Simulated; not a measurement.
**CoO: the effect of functional**

The system is CoO.

```
Co O
1.0
    -1.48762    1.48762    2.07877
     1.48762   -1.48762    2.07877
     1.48762    1.48762   -2.07877
Co O
1 1
Cartesian
  0.0000 0.0000 0.0000
  0.0000 0.0000 2.0788
```

The cell isn't the ideal one: volume scaled by 0.96.

Alike in all runs:

| Item | Value |
| --- | --- |
| Program | unnamed code |
| Task | single point |
| Potentials or basis | all-electron LAPW, scalar-relativistic |
| Basis error allowed | 0.001 eV/atom |
| k mesh | 12 × 12 × 12 |
| Occupations | fermi-dirac, width 0.05 eV |
| Spin | collinear spin, ferromagnetic start |
| Starting moments | [2.0, 0.0] μB |

One run gave: gap on the mesh 0.19 eV; pressure 9.1 GPa; moment 3.00 μB. Which functional did it use?
A. LDA
B. PBEsol
C. r2SCAN

C.

```tsv
functional	cutoff	gap on the mesh (eV)	pressure (GPa)	moment (μB)
LDA	379 eV (chosen from the basis error)	none	-13.4	2.63
PBEsol	380 eV (chosen from the basis error)	none	-2.5	2.83
r2SCAN	380 eV (chosen from the basis error)	0.19	9.1	3.00
```

Caveats: a cell with one magnetic atom can't hold antiferromagnetic order, which such compounds often take; semilocal functionals often make such compounds metallic where correlation or magnetic order opens a gap, which also shifts bond lengths (some runs).

A k mesh can miss the band edges.

A gap of «none» marks a metal or a gap under the smearing width.

Wall-clock times with 2 atoms in the input: LDA single point, 27 s on 2 threads of Arm Neoverse V2; PBEsol single point, 39 s on 2 threads of Arm Neoverse V1; r2SCAN single point, 11 min on 2 threads of Arm Neoverse V2. The times give a sense of scale, and aren't a controlled comparison. The hosts were shared with other jobs. The program was a development build.
